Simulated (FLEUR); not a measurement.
# SbAs (R3m) in FLEUR: notebook, part 2 of 2

FLEUR MaX-R8.1 (later development tree). Earlier steps stand in the parts before.

## Step 3: Single point, PBEsol (atoms moved at random, drawn with an rms of 0.05 Å)

Input file inp.xml:

```xml
<?xml version="1.0" encoding="UTF-8" standalone="no"?>
<fleurInput fleurInputVersion="0.39">
   <comment>
      SbAs                                                                                                
   </comment>
   <calculationSetup>
      <cutoffs Kmax="4.36" Gmax="13.5" GmaxXC="13.5" numbands="0"/>
      <scfLoop itmax="60" minDistance="0.00001" maxIterBroyd="15" imix="Anderson" alpha="0.05" precondParam="0.0" spinf="2.0" sdNocoIR="T"/>
      <coreElectrons ctail="T" frcor="F" kcrel="0" coretail_lmax="0"/>
      <xcFunctional name="PBEs" relativisticCorrections="F"/>
      <magnetism jspins="1"/>
      <soc l_soc="F" theta="0.0" phi="0.0" spav="F"/>
      <expertModes spex="0" secvar="F"/>
      <geometryOptimization l_f="T" forcealpha="1.0" forcemix="BFGS" epsdisp="0.0005" epsforce="0.0002"/>
      <ldaU l_linMix="F" mixParam="0.05" spinf="1.0"/>
   </calculationSetup>
   <cell>
      <bzIntegration valenceElectrons="42.0" mode="hist" fermiSmearingEnergy="0.00183747">
         <kPointListSelection listName="default-1"/>
         <!-- k-points included here -->
         <xi:include xmlns:xi="http://www.w3.org/2001/XInclude" href="kpts.xml"> </xi:include>
      </bzIntegration>
      <!-- symmetry operations included here -->
      <xi:include xmlns:xi="http://www.w3.org/2001/XInclude" href="sym.xml"> </xi:include>
      <bulkLattice scale="1.0">
         <bravaisMatrix>
            <row-1>    3.8412729799977785     2.2177599890996036     7.0233453432494493</row-1>
            <row-2>   -3.8412729799977785     2.2177599890996036     7.0233453432494493</row-2>
            <row-3>    0.0000000000000000    -4.4355199780102339     7.0233453432494493</row-3>
         </bravaisMatrix>
      </bulkLattice>
   </cell>
   <atomSpecies>
      <species name="Antimony (Sb)" element="Sb" atomicNumber="51">
         <mtSphere radius="2.38" gridPoints="793" logIncrement="0.016"/>
         <atomicCutoffs lmax="10" lnonsphr="10"/>
         <electronConfig flipSpins="F">
            <coreConfig>(1s1/2) (2s1/2) (2p1/2) (2p3/2) (3s1/2) (3p1/2) (3p3/2) (4s1/2) (3d3/2) (3d5/2)</coreConfig>
            <valenceConfig>(4p1/2) (4p3/2) (5s1/2) (4d3/2) (4d5/2) (5p1/2) (5p3/2)</valenceConfig>
            <stateOccupation state="(5p1/2)" spinUp="0.500000" spinDown="0.500000"/>
            <stateOccupation state="(5p3/2)" spinUp="1.000000" spinDown="1.000000"/>
         </electronConfig>
         <energyParameters s="5" p="5" d="5" f="4"/>
         <lo type="SCLO" l="1" n="4" eDeriv="0"/>
         <lo type="SCLO" l="1" n="4" eDeriv="1"/>
         <lo type="SCLO" l="2" n="4" eDeriv="0"/>
         <lo type="SCLO" l="2" n="4" eDeriv="1"/>
         <lo type="SCLO" l="0" n="5" eDeriv="2"/>
         <lo type="SCLO" l="3" n="4" eDeriv="2"/>
      </species>
      <species name="Arsenic (As)" element="As" atomicNumber="33">
         <mtSphere radius="2.25" gridPoints="747" logIncrement="0.017"/>
         <atomicCutoffs lmax="9" lnonsphr="9"/>
         <electronConfig flipSpins="F">
            <coreConfig>(1s1/2) (2s1/2) (2p1/2) (2p3/2) (3s1/2)</coreConfig>
            <valenceConfig>(3p1/2) (3p3/2) (4s1/2) (3d3/2) (3d5/2) (4p1/2) (4p3/2)</valenceConfig>
            <stateOccupation state="(4p1/2)" spinUp="0.500000" spinDown="0.500000"/>
            <stateOccupation state="(4p3/2)" spinUp="1.000000" spinDown="1.000000"/>
         </electronConfig>
         <energyParameters s="4" p="4" d="3" f="4"/>
         <lo type="SCLO" l="1" n="3" eDeriv="0"/>
         <lo type="SCLO" l="1" n="3" eDeriv="1"/>
         <lo type="HELO" l="2" n="4" eDeriv="0"/>
         <lo type="HELO" l="2" n="4" eDeriv="1"/>
         <lo type="SCLO" l="0" n="4" eDeriv="2"/>
         <lo type="SCLO" l="3" n="4" eDeriv="2"/>
      </species>
   </atomSpecies>
   <atomGroups>
      <atomGroup species="Antimony (Sb)">
         <relPos label="                   1">-.2267940000 -.2519450000 -.2146080000</relPos>
         <force calculate="T" relaxXYZ="TTT"/>
      </atomGroup>
      <atomGroup species="Arsenic (As)">
         <relPos label="                   2">.2250540000 .2338250000 .2283290000</relPos>
         <force calculate="T" relaxXYZ="TTT"/>
      </atomGroup>
   </atomGroups>
   <output dos="F" band="F" slice="F">
      <checks vchk="F" cdinf="F"/>
      <bandDOS minEnergy="-.5*Htr" maxEnergy="0.5*Htr" sigma="0.015" storeEVData="T"/>
      <vacuumDOS vacdos="F" integ="F" star="F" nstars="0" locx1="0.0" locy1="0.0" locx2="0.0" locy2="0.0" nstm="0" tworkf="0.0"/>
      <unfoldingBand unfoldBand="F" supercellX="1" supercellY="1" supercellZ="1"/>
      <plotting iplot="0" polar="F">
         <plot TwoD="T" vec1="  1.0  0.0  0.0" vec2="  0.0  1.0  0.0" vec3="  0.0  0.0  1.0" zero="  0.0  0.0  0.0" file="plot"/>
      </plotting>
      <chargeDensitySlicing numkpt="0" minEigenval="0.0" maxEigenval="0.0" nnne="0" pallst="F"/>
      <specialOutput eonly="F"/>
      <moessbauerParams electricFieldGradient="T" isomerShift="T" coreHyperfine="T" valenceHyperfine="T"/>
      <magneticCircularDichroism mcd="F" energyLo="-10.0" energyUp="0.0"/>
   </output>
  <!-- We include the file relax.xml here to enable relaxations (see documentation) -->
  <xi:include xmlns:xi="http://www.w3.org/2001/XInclude" href="relax.xml"> <xi:fallback/> </xi:include>
</fleurInput>
```

Input file crystal.txt:

```
SbAs
&input cartesian=F /
2.0327141219  1.1735880455  3.7165943000
-2.0327141219  1.1735880455  3.7165943000
0.0000000000  -2.3471760909  3.7165943000
1.8897261246
1.0 1.0 1.0

2
51 0.7732060000  0.7480550000  0.7853920000
33 0.2250540000  0.2338250000  0.2283290000

&kpt div1=8 div2=8 div3=8 gamma=T /
```

Potentials or basis: all-electron, FLAPW.

Run with:

```
inpgen -f crystal.txt -profile fastHighL
# inp.xml edited to the form shown
fleur_MPI
```

Standard output:

```text
Welcome to FLEUR        (www.flapw.de)
      MaX-Release 8.1          (www.max-centre.eu)

 ========== k-point set info ==========
 Selected k-point list: default-1
 k-point list type: mesh
 8 x 8 x 8
 Number of k points: 260

 ------------Calculation Setup---------------------------
 Number of MPI-tasks      :            1
 Number of PE/node        :            1
 Number of OMP-threads    :            1
 Most efficient MPI parallelization for:
           1           2           4           5          10          13          20          26          52          65         130         260
 Additional eigenvalue parallelization possible
 Number of basis functions:          604
 Approximate size of matrices (H+S) per k-point:         0.011 GB
 --------------------------------------------------------
 Iteration:     1   Distance:       5.29972711 me/bohr^3
 Iteration:     2   Distance:       4.91539739 me/bohr^3
 Iteration:     3   Distance:       2.38714425 me/bohr^3
 Iteration:     4   Distance:       0.86857331 me/bohr^3
 Iteration:     5   Distance:       0.70361094 me/bohr^3
 Iteration:     6   Distance:       0.10126431 me/bohr^3
 Iteration:     7   Distance:       0.05765395 me/bohr^3
 Iteration:     8   Distance:       0.02317811 me/bohr^3
 Iteration:     9   Distance:       0.00429186 me/bohr^3
 Iteration:    10   Distance:       0.00351245 me/bohr^3
 Iteration:    11   Distance:       0.00049358 me/bohr^3
 Iteration:    12   Distance:       0.00012691 me/bohr^3
 Iteration:    13   Distance:       0.00009583 me/bohr^3
 Iteration:    14   Distance:       0.00002845 me/bohr^3
 Iteration:    15   Distance:       0.00000545 me/bohr^3
 Reset of history

 ********************************************************************
 Run finished successfully
 Stop message:
   Structural relaxation: new displacements generated
 ********************************************************************
```

It took 33 min on 1 thread of Intel Xeon Platinum 8259CL at 2.50GHz (Skylake/Cascade Lake), shared host; peak memory 0.28 GiB.

What came out:

```
Free energy                                           : -237834.9248 eV
Largest force                                         : 0.335 eV/Å
Band gap on the k mesh                                : none (metal or under the smearing width)
Valence electrons inside the program's atomic spheres : Sb 18.34; As 18.98 (radii Sb 2.38, As 2.25 bohr)
```

Forces in eV/Å, atoms in the order of the input:
```
Sb  -0.262  0.207 -0.027
As   0.262 -0.207  0.026
```

Levels at points of the mesh, in eV from the Fermi level:
```
           k point  band 18  band 19  band 20  band 21  band 22  band 23  band 24  band 25
(0.00, 0.00, 0.00)    -5.63    -2.40    -1.96    -1.67     1.86     2.52     3.06     5.80
(0.00, 0.00, 0.50)    -9.77    -2.38    -2.31    -0.64    -0.30     0.24     1.02     7.61
(0.00, 0.50, 0.00)   -10.09    -2.50    -2.20    -0.66    -0.16     0.49     0.88     7.76
(0.00, 0.50, 0.50)    -8.51    -5.63    -3.90    -3.68     1.44     4.97     5.81     6.49
(0.50, 0.00, 0.00)    -9.85    -2.36    -2.33    -0.62    -0.27     0.25     1.03     7.64
(0.50, 0.00, 0.50)    -8.91    -5.36    -4.01    -3.64     1.72     4.87     5.59     6.66
(0.50, 0.50, 0.00)    -8.41    -5.70    -3.86    -3.71     1.40     4.96     5.86     6.46
(0.50, 0.50, 0.50)    -9.35    -1.74    -1.23    -0.67     0.34     0.87     1.39     7.07
```

Core levels (eV from the Fermi level):
```tsv
atom	levels
1 Sb	1s1/2 -30266.1, 2s1/2 -4601.2, 2p1/2 -4305.0, 2p3/2 -4053.3, 3s1/2 -898.7, 3p1/2 -777.6, 3p3/2 -731.2, 4s1/2 -144.5, 3d3/2 -517.1, 3d5/2 -507.5
2 As	1s1/2 -11702.1, 2s1/2 -1480.4, 2p1/2 -1322.6, 2p3/2 -1286.0, 3s1/2 -185.2
```
